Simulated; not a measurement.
# Pressure against volume: CdCl2

```
CELL_PARAMETERS angstrom
1.92673 1.11240 5.81921
-1.92673 1.11240 5.81921
0.00000 -2.22479 5.81921
ATOMIC_POSITIONS crystal
Cd 0.00000 0.00000 0.00000
Cl 0.75000 0.75000 0.75000
Cl 0.25000 0.25000 0.25000
```

The cell is COD entry 1011332, as deposited and not checked against the literature; nothing was relaxed. It is an old determination, and later ones may differ.

Levels of theory: DFT, PBEsol, all-electron LAPW, scalar-relativistic; DFT, PBEsol, PAW with the program's default frozen-core files, scalar-relativistic.

For LAPW: a Γ-centred 8×8×8 k mesh, Fermi–Dirac smearing of 0.02 eV, basis error target 1 meV/atom, no spin polarisation. PAW takes a cutoff of 420 eV at this cell (files made with PBE, cores remade for this functional). The runs share mesh, smearing and spin set-up. Plane-wave (PAW) pressures include the program's estimate of the Pulay term.

The cell above is scaled evenly, with fractional coordinates and shape held.

```csv
V/V(cell),V (Å³/atom),"P, LAPW (GPa)","P, PAW (GPa)","gap on the k mesh, LAPW (eV)"
0.9400,23.448,1.88,1.86,3.49
0.9600,23.947,0.64,0.63,3.41
0.9800,24.446,-0.45,-0.47,3.34
0.9900,24.695,?,?,?
1.0000,24.944,-1.43,-1.44,3.26
1.0100,25.194,-1.87,-1.88,3.23
1.0200,25.443,-2.29,-2.30,3.19
1.0400,25.942,-3.05,-3.06,3.13
1.0600,26.441,-3.73,-3.74,3.06
```

(1) Fill in the row V/V(cell) = 0.9900.

(2) What do Birch–Murnaghan fits to the pressures give?

## Answers

(1) P, LAPW (GPa) = -0.96, P, PAW (GPa) = -0.97, gap on the k mesh, LAPW (eV) = 3.30.

(2) LAPW: V0 = 24.23 Å³/atom, B0 = 53 GPa, B0′ = 4.8; PAW: V0 = 24.23 Å³/atom, B0 = 53 GPa, B0′ = 4.8.

Time and hardware: 18 timed runs behind this (inputs of 3 atoms) needed 3.4 to 39 s of wall time each (median 16 s), on one thread of Intel Xeon 6975P-C (Granite Rapids) or Intel Xeon Platinum 8488C (Sapphire Rapids). Launch command: `dft run input.yaml --threads 1 --pin off --max-ram 4096MiB --backend cpu --events-out ev --progress --plain --runs-dir out`. The hosts were shared, and the program was a development build.
